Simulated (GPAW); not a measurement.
Crystal: CdSe.

```
Cd Se
1.0
     0.00000    3.07027    3.07027
     3.07027    0.00000    3.07027
     3.07027    3.07027    0.00000
Cd Se
1 1
Direct
  0.00000 0.00000 0.00000
  0.25000 0.25000 0.25000
```

Measurements of this composition are mostly on another form, of space group No. 186.

| Property | Result |
| --- | --- |
| Program | GPAW 26.7.0 |
| Task | relaxation of cell and atoms |
| Functional | BLYP |
| Potentials or basis | PAW data sets generated in the run's folder for this functional |
| Cutoff | 600 eV |
| Basis | pw |
| k mesh | 8 × 8 × 8 |
| Occupations | fermi-dirac, width 0.05 eV |
| Spin | no spin polarisation |

At the start: pressure 3.8 GPa; volume 28.94 Å³/atom.

Q: Where does the relaxation end?

A: Over 4 steps the energy falls by 27.7 meV/atom and the volume is 31.40 Å³/atom (+8.5 %); space group F-43m (No. 216, to 0.05 Å).

The path:
| step | energy change (eV) | largest force (eV/Å) | pressure (GPa) | volume (Å³) |
| --- | --- | --- | --- | --- |
| 1 | 0.0000 | 0.0000 | 3.83 | 57.88 |
| 2 | -0.0185 | 0.0000 | 3.03 | 58.75 |
| 3 | -0.0550 | 0.0000 | 0.27 | 62.40 |
| 4 | -0.0554 | 0.0000 | 0.02 | 62.79 |

Final structure:
```yaml
crystal:
  lattice:
    - [0.00000, 3.15472, 3.15472]
    - [3.15472, 0.00000, 3.15472]
    - [3.15472, 3.15472, 0.00000]
  atoms:
    - { symbol: Cd, position: [0.00000, 0.00000, 0.00000] }
    - { symbol: Se, position: [0.25000, 0.25000, 0.25000] }
```

Caveat: the real-space grid changes only in steps as the cell moves.

The BLYP cell relaxation behind this (2 atoms in its input) took 1.9 min of wall time on one thread of Intel Xeon Platinum 8259CL (Skylake/Cascade Lake). The host was shared with other jobs.
